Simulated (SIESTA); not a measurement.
WN2: equation of state with PBEsol

The system is WN2.

```xyz
6
Lattice="-2.9114 2.9114 4.3071 2.9114 -2.9114 4.3071 2.9114 2.9114 -4.3071" Properties=species:S:1:pos:R:3 pbc="T T T"
W     2.9114    0.0000    2.1535
W     0.0000    0.0000    4.3071
N     1.4557    0.4368    3.2303
N     3.3482    1.4557    1.0768
N     1.4557    2.4746   -1.0768
N    -0.4368    1.4557    5.3838
```

The cell comes from a database or a generator and needn't be the stable form of this composition.

| Quantity | Value |
| --- | --- |
| Program | SIESTA 5.4.2 |
| Task | equation of state |
| Functional | PBEsol |
| Potentials or basis | PseudoDojo 0.4 standard (PBEsol files) |
| Basis | DZP (energy shift 0.003 Ry; two zetas on semicore shells) |
| Grid cutoff | 800 Ry |
| Energy shift | 0.003 Ry |
| k mesh | 5 × 5 × 5 |
| Occupations | fermi-dirac, width 0.05 eV |
| Spin | no spin polarisation |

```
Equilibrium volume                        : 24.23 Å³/atom
Bulk modulus at fixed shape and positions : 134 GPa
Pressure derivative of the bulk modulus   : 4.1
```

Energy against volume, from the lowest point:
```csv
volume (Å³/atom),energy (meV/atom)
22.878,34.67
23.365,13.60
23.852,2.36
24.338,0.00
24.825,5.67
25.312,18.52
25.799,37.91
```

All runs of the series together: 23 min on 1 thread of Intel(R) Xeon(R) Processor @ 2.50GHz (Skylake/Cascade Lake) (shared host).

Caveat: short orbitals over semicore shells can move pressures by several GPa; the cell was scaled at fixed shape and fractional positions, which overstates the stiffness of a crystal with free parameters, most of all of layers and chains; the basis of atomic orbitals isn't converged, which shifts pressures, moduli and gaps. The run has no spin-orbit coupling, so splittings on W are missing.
